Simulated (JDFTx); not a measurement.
Here is a JDFTx 1.7.0 (patched build) calculation.

The input NbC.in:

```
lattice \
    0.0000000000     4.2226875118     4.2226875118 \
    4.2226875118     0.0000000000     4.2226875118 \
    4.2226875118     4.2226875118     0.0000000000
coords-type Lattice
ion Nb     0.0000000000     0.0000000000     0.0000000000 1
ion C      0.5000000000     0.5000000000     0.5000000000 1

ion-species pseudo/Nb.upf
ion-species pseudo/C.upf
elec-cutoff 41 328
elec-ex-corr gga-PBEsol
kpoint-folding 10 10 10
elec-smearing Fermi 0.0018374661
elec-n-bands 14
electronic-SCF nIterations 100 energyDiffThreshold 1e-09
electronic-minimize nIterations 30 energyDiffThreshold 1e-7
converge-empty-states yes
forces-output-coords Cartesian

dump-name run.$VAR
dump End Ecomponents EigStats BandEigs Kpoints Forces Stress ElecDensity Dtot KEdensity
```

Potentials or basis: PseudoDojo-SR-PBEsol-0.4.1-standard with smoothed tails.

Command:

```bash
$ jdftx -c 1 -i NbC.in -o NbC.out
```

(1) What does it give for the pressure?

(2) What does it give for the band gap on the k mesh?

(3) Predict the Loewdin charges.

Answers

(1) -3.8 GPa.

(2) none (metal or under the smearing width).

(3) Nb +0.67; C -0.63 e.

Timing: the PBEsol single point behind this (2 atoms in its input) took 44 s on one thread of Arm Neoverse V2. The host was shared, so the time is rough.
